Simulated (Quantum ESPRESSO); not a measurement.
# TaC in Quantum ESPRESSO: the effect of functional

Crystal: TaC.

```
Ta C
1.0
     0.00000    2.22300    2.22300
     2.22300    0.00000    2.22300
     2.22300    2.22300    0.00000
Ta C
1 1
Direct
  0.00000 0.00000 0.00000
  0.50000 0.50000 0.50000
```

Alike in all runs:

```yaml
Program: Quantum ESPRESSO 7.5
Task: band structure
Potentials_or_basis: SG15 PBE 1.2
Cutoff: 1197 eV
Density_cutoff: 4789 eV
k_mesh: 10 × 10 × 10
Occupations: fermi-dirac, width 0.05 eV
Spin: no spin polarisation
```

```csv
functional,pressure (GPa)
LDA,-12.3
PBEsol,-2.4
PBE,6.4
RPBE,13.7
AM05,-3.7
HLE16,-48.7
optB88-vdW,?
```

Q: What does the run with functional optB88-vdW give?

A: Pressure 1.9 GPa.

Caveats: the potentials were made for another functional, which shifts forces and pressure (some runs); the cell as given lies far from equilibrium (some runs); the potentials were made for a functional far from this one (some runs).

Time and hardware: 7 timed runs behind this (inputs of 2 atoms) needed 46 s to 3.5 min of wall time each (median 47 s), on one thread of AMD EPYC 7B13 (Zen 3). The hosts were shared, so the times are rough.
